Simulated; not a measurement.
The system is Te2Pd (Merenskyite).

```xyz
3
Lattice="4.0365 0.0000 0.0000 -2.0183 3.4957 0.0000 0.0000 0.0000 5.1262" Properties=species:S:1:pos:R:3 pbc="T T T"
Te    2.0183    1.1652    3.8446
Te    0.0000    2.3305    1.2815
Pd    0.0000    0.0000    0.0000
```

```yaml
Program: an electronic-structure code
Task: relaxation of cell and atoms
Functional: PBEsol
Dispersion: D3(BJ)
Potentials_or_basis: all-electron LAPW, scalar-relativistic
Basis_error_allowed: 0.002 eV/atom
k_mesh: 8 × 8 × 5
Occupations: fermi-dirac, width 0.05 eV
Spin: no spin polarisation
```

At the start: volume 24.11 Å³/atom.

Task: Where does the relaxation end?

Result: Over 7 steps the energy falls by 36.6 meV/atom and the volume is 22.77 Å³/atom (-5.6 %); space group P-3m1 (No. 164, to 0.05 Å).

The path:
| step | energy change (eV) | largest force (eV/Å) | volume (Å³) |
| --- | --- | --- | --- |
| 1 | 0.0000 | 0.7162 | 72.33 |
| 2 | -0.0617 | 0.6973 | 68.13 |
| 3 | -0.1070 | 0.0425 | 69.02 |
| 4 | -0.1094 | 0.0256 | 68.41 |
| 5 | -0.1096 | 0.0025 | 68.28 |
| 6 | -0.1097 | 0.0008 | 68.30 |
| 7 | -0.1097 | 0.0008 | 68.30 |

Final structure:
```
Te Pd
1.0
     3.99332    0.00000    0.00000
    -1.99666    3.45832    0.00000
     0.00000    0.00000    4.94584
Te Pd
2 1
Direct
  0.66667 0.33333 0.72614
  0.33333 0.66667 0.27386
  0.00000 0.00000 0.00000
```

The PBEsol+D3(BJ) cell relaxation behind this (3 atoms in its input) took 2 min (wall time) on 2 threads of Intel Xeon at 2.5 GHz (Skylake/Cascade Lake), with a peak memory of 0.56 GiB. The command was `dft run input.yaml --threads 2 --pin off --max-ram 6144MiB --backend cpu --events-out ev --progress --plain --runs-dir out`. The host was shared with other jobs. The program was a development build.
